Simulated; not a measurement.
The system is SrSi3Au.

```
Au Sr Si
1.0
    -2.21381    2.21381    4.95485
     2.21381   -2.21381    4.95485
     2.21381    2.21381   -4.95485
Au Sr Si
1 1 3
Direct
  0.63324 0.63324 0.00000
  0.99907 0.99907 0.00000
  0.75583 0.25583 0.50000
  0.25583 0.75583 0.50000
  0.37854 0.37854 0.00000
```

The cell is a database's computed one.

Base run:

| Quantity | Value |
| --- | --- |
| Program | unnamed code |
| Functional | PBEsol |
| Potentials or basis | built-in PAW |
| Cutoff | 420 eV (not typed: the program's choice for these potentials) |
| k mesh | 9 × 9 × 9 |
| Occupations | gaussian, width 0.05 eV |
| Spin | no spin polarisation |

Its results: band gap on the k mesh none (metal or under the smearing width); pressure -2.0 GPa; largest force 0.199 eV/Å.

Task: The run is repeated on the same cell with these changes: functional from PBEsol to RPBE. What comes out?

Result: Band gap on the k mesh none (metal or under the smearing width); pressure 3.3 GPa; largest force 0.123 eV/Å.

RPBE binds less tightly than PBEsol, so the same cell stands under more pressure.

Caveats: the PAW data sets come from PBE, with cores solved anew for the run's functional, which leaves a small shift of forces and pressure.

Wall times with 5 atoms in the input: PBEsol single point, 7.6 s; RPBE single point, 8.1 s. They ran on 2 threads of Arm Neoverse V2. Launch command: `dft run input.yaml --threads 2 --pin off --max-ram 5632MiB --backend cpu --events-out ev --progress --plain --runs-dir out`. Each time covers all that its run computed. The hosts were shared with other jobs. The program was a development build.
